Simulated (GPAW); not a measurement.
**AlAs in GPAW: the effect of functional**

AlAs:

```
CELL_PARAMETERS angstrom
0.00000 2.83040 2.83040
2.83040 0.00000 2.83040
2.83040 2.83040 0.00000
ATOMIC_POSITIONS crystal
As 0.75000 0.75000 0.75000
Al 0.00000 0.00000 0.00000
```

Alike in all runs:

```yaml
Program: GPAW 26.7.0
Task: dielectric tensor
Cutoff: 400 eV
Basis: pw
k_mesh: 7 × 7 × 7
Occupations: fermi-dirac, width 0.001 eV
Spin: no spin polarisation
```

```tsv
functional	potentials or basis	dielectric constant (mean)
RPBE	the program's PAW data sets (release 1.2.1) made for this functional	?
GLLB-SC	the program's PAW data sets (release 1.2.1) made for this functional	7.43
LDA	the program's PAW data sets (release 1.2.1) made for this functional	8.89
AM05	PAW data sets generated in the run's folder for this functional	8.61
PBEsol	PAW data sets generated in the run's folder for this functional	8.78
PBE	GPAW PAW data sets (gpaw-data 1.2.1)	8.51
```

**Question.** What does the run with functional RPBE give?

**Answer.** Dielectric constant 8.24 mean.

Caveats: the long-wavelength limit can be off by a per cent or two; a model potential gives levels but no total energy (some runs); response on these states lacks terms of the Hamiltonian (some runs).

Cost: 6 timed runs behind this (inputs of 2 atoms) took 99 s to 1.9 min of wall time each (median 1.7 min), on one thread of Arm Neoverse V1. The hosts were shared with other jobs, which can slow a run.
